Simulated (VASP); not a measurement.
Si:

```
Si
1.0
    -1.62691    1.62691    1.32033
     1.62691   -1.62691    1.32033
     1.62691    1.62691   -1.32033
Si
1
Direct
  0.00000 0.00000 0.00000
```

This isn't the form of Si at room conditions, which is diamond.

```yaml
Program: VASP 6.6.1
Task: single point
Functional: PBE
Potentials_or_basis: VASP PAW PBE potentials, release 64 (Si)
Cutoff: 520 eV
k_mesh: 13 × 13 × 13
Occupations: fermi-dirac, width 0.05 eV
Spin: no spin polarisation
```

On this cell: pressure 3.5 GPa; band gap on the k mesh none (metal or under the smearing width).

The same run follows on a disturbed copy (cell strained at random at fixed volume):

```
CELL_PARAMETERS angstrom
-1.61030 1.61911 1.31237
1.61830 -1.62054 1.32399
1.63276 1.64300 -1.31413
ATOMIC_POSITIONS crystal
Si 0.98622 0.98437 0.99946
```

Q: What does the disturbed cell give?

A: The energy (extrapolated to zero smearing) moves by -0.6 meV/atom; pressure 3.5 GPa; band gap on the k mesh none (metal or under the smearing width).

Stress tensor (GPa, compression positive):
```
 4.37 -0.36  0.70
-0.36  4.24 -0.20
 0.70 -0.20  1.94
```

Run times: of two timed runs behind this (PBE single point), the shorter took 31 s of wall time and the longer 3.1 min, on one MPI rank of AMD EPYC 7571. Launch command: `mpirun -np 1 vasp_std > vasp.out`. The hosts were shared, so the times are rough.
